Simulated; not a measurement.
**TiRe: how the energy converges with the cutoff**

TiRe, Pm-3m, a = 3.118 Å. The structure is a COD entry; whether it is the stable form wasn't checked. The program: PBE, PAW, cutoff varied, Γ-centred 14×14×14 mesh on 2 atoms, Gaussian smearing 0.10 eV; no spin polarisation. Single points at one geometry, the cutoff alone changed; ΔE is the energy at zero smearing over the run at 600 eV. The runs up to 350 eV lie under the cutoff recommended for these PAW datasets.

| cutoff (eV) | ΔE (meV/atom) |
| --- | --- |
| 200 | 6015.78 |
| 250 | 990.25 |
| 300 | 122.73 |
| 350 | 11.34 |
| 420 | 2.32 |
| 500 | ? |

Task: Assume ΔE falls exponentially with the cutoff, fit y = ln ΔE against x, the cutoff in eV, to the other rows, and predict the missing value.

Result: y = 8.702, 6.898, 4.810, 2.428, 0.842. Means x = 304.0, y = 4.7360; Σ(Δx)² = 29320, ΣΔxΔy = -1087; the slope is their ratio. y = 16.01 − 0.03709 x, a factor of ten per 62 eV. At 500 eV this gives ΔE = 0.08 meV/atom. The run gave 0.46, a ratio of 0.17. Between neighbouring rows the decay runs from a factor of ten per 48 eV to one per 114 eV, so one exponential is only a rough guide. The fast fall gives way to a slow tail, so a fit to low cutoffs promises convergence too early.

5 further runs of this set didn't finish or converge.

Timing: 7 of the runs behind this (PBE single point; inputs of 2 atoms) took 1.3 to 3.1 s of wall time each (median 1.5 s), on 2 threads (processor not recorded). The program was a development build.
